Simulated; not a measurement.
## Bands of ScAg

```
Sc Ag
1.0
     3.41200    0.00000    0.00000
     0.00000    3.41200    0.00000
     0.00000    0.00000    3.41200
Sc Ag
1 1
Direct
  0.50000 0.50000 0.50000
  0.00000 0.00000 0.00000
```

Atom numbers follow the list: Sc1, Ag2.

The cell is COD entry 1509537, as deposited and not checked against the literature; nothing was relaxed.

All numbers below come from DFT, PBE, all-electron LAPW, scalar-relativistic.

Sampling and basis: a Γ-centred 10×10×10 k mesh, Fermi–Dirac smearing of 0.05 eV, basis error target 0.5 meV/atom, no spin polarisation.

Points in fractions of the reciprocal vectors of this cell: Γ (0, 0, 0), X (0, 0.5, 0), M (0.5, 0.5, 0), R (0.5, 0.5, 0.5). The path joins them by straight lines in the order Γ–X–M–Γ–R–X–R–M; legs that retrace an earlier one aren't tabulated. Energies are in eV from the Fermi level.

Metal or insulator at this level of theory?

No gap opens: metallic or semimetallic.

Tabulate bands 14 to 17, counted from the lowest band of the run, along the path.


```
k (1/Å)  point  band 14  band 15  band 16  band 17
   0.00      Γ    -4.70     0.53     0.53     2.65
   0.23           -4.68     0.47     0.51     2.31
   0.46           -4.64     0.14     0.31     1.71
   0.69           -4.37    -1.11     0.14     1.25
   0.92      X    -3.21    -2.45     0.07     1.09
   1.15           -2.82    -2.45     0.24     1.07
   1.38           -2.39    -1.89     0.66     0.89
   1.61           -2.10    -0.75     0.41     0.97
   1.84      M    -1.79     0.00     0.00     0.87
   2.17           -2.75    -0.33     0.19     1.04
   2.49           -4.48     0.16     0.41     1.00
   2.82           -4.69     0.45     0.50     1.95
   3.14      Γ    -4.70     0.53     0.53     2.65
   3.54           -4.69     0.48     0.48     1.68
   3.94           -4.07     0.37     0.37     1.52
   4.34           -2.21    -0.63    -0.63     2.44
   4.74      R    -1.24    -1.24    -1.24     3.18
   5.06           -1.73    -1.06    -0.74     2.47
   5.39           -2.29    -1.34     0.19     1.33
   5.72           -2.51    -2.45     0.42     0.87
   6.04      X    -3.21    -2.45     0.07     1.09
   7.34      R    -1.24    -1.24    -1.24     3.18
   7.57           -1.38    -1.11    -1.11     2.65
   7.80           -1.60    -0.76    -0.76     1.75
   8.03           -1.74    -0.28    -0.28     1.10
   8.26      M    -1.79     0.00     0.00     0.87
```

Run time: the run behind this (2 atoms in its input) took 29 s of wall time on one thread (processor not recorded). The program was a development build.
